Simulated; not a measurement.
## How the vibrations of AlCu3 change with volume

Level of theory: DFT PBEsol, scalar-relativistic, plane waves, PAW. Cutoff 420 eV, 12×12×12 k-points (Γ-centred), Fermi-Dirac smearing of 0.15 eV. No spin polarisation. Phonons by linear response, acoustic sum rule imposed.

Equilibrium structure at this level:
Space group Fm-3m (No. 225). a = 5.768 Å, b = 5.768 Å, c = 5.768 Å, α = 90.00°, β = 90.00°, γ = 90.00°
| atom | site | symmetry | x | y | z |
| --- | --- | --- | --- | --- | --- |
| Al | 4a | m-3m | 0.0000 | 0.0000 | 0.0000 |
| Cu | 4b | m-3m | 0.5000 | 0.0000 | 0.0000 |
| Cu | 8c | -43m | 0.2500 | 0.7500 | 0.7500 |

In a metal, frequencies depend on the k mesh and the smearing, soft modes most.

Cells at 0.98 and 1.02 times the equilibrium volume were relaxed in shape and atoms as far as symmetry leaves them free; γ = −d ln ν / d ln V, modes matched by rank.

Task: Give the optical frequencies at Γ (cm⁻¹) at the three volumes and the mode Grüneisen parameters.

Result:
```json
{"0.98 V": "171", "V": "162", "1.02 V": "154", "γ": "2.52", "degeneracy": "3"}
{"0.98 V": "204", "V": "194", "1.02 V": "185", "γ": "2.40", "degeneracy": "3"}
{"0.98 V": "310", "V": "298", "1.02 V": "287", "γ": "1.86", "degeneracy": "3"}
```

Task: What pressures hold the two strained cells, and what bulk modulus follows?

Result: 3.20 GPa at 0.98 V and -2.86 GPa at 1.02 V, so B = −dP/d ln V ≈ 152 GPa.

Wall time of the runs, where recorded: PBEsol single point (2 runs, 4 atoms), 6.8 s each; PBEsol cell relaxation (4 atoms), 27 s; PBEsol phonon run (3 runs), 61 s to 2.5 min each. They ran on one thread of AMD EPYC 7R43 (Zen 3) or Intel Xeon 6975P-C (Granite Rapids). This isn't a like-for-like benchmark. The hosts were shared with other jobs. The program was a development build.
